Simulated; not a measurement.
## MnNi3: the effect of functional

MnNi3:

```
CELL_PARAMETERS angstrom
3.61680 0.00000 0.00000
0.00000 3.61680 0.00000
0.00000 0.00000 3.61680
ATOMIC_POSITIONS crystal
Ni 0.50000 0.50000 0.00000
Ni 0.50000 0.00000 0.50000
Ni 0.00000 0.50000 0.50000
Mn 0.00000 0.00000 0.00000
```

The cell isn't the ideal one: volume scaled by 1.02.

Alike in all runs:

```yaml
Program: an electronic-structure code
Task: single point
Potentials_or_basis: all-electron LAPW, scalar-relativistic
Cutoff: 269 eV (chosen from the basis error)
Basis_error_allowed: 0.002 eV/atom
k_mesh: 7 × 7 × 7
Occupations: fermi-dirac, width 0.05 eV
Spin: collinear spin, ferromagnetic start
Starting_moments: "[1.0, 1.0, 1.0, 4.0] μB"
```

Question: One run gave: pressure -23.0 GPa; moment 4.68 μB. Which functional did it use?
A. PBEsol
B. LDA
C. r2SCAN

Answer: B.

```csv
functional,pressure (GPa),moment (μB)
LDA,-23.0,4.68
PBEsol,-15.7,4.88
r2SCAN,-9.2,5.72
```

Wall time of the runs with 4 atoms in the input: LDA single point, 6.1 s; PBEsol single point, 6.4 s; r2SCAN single point, 12 s. They ran on 4 threads of Intel Xeon 6975P-C (Granite Rapids). Each time covers all that its run computed. The hosts were shared with other jobs. The program was a development build.
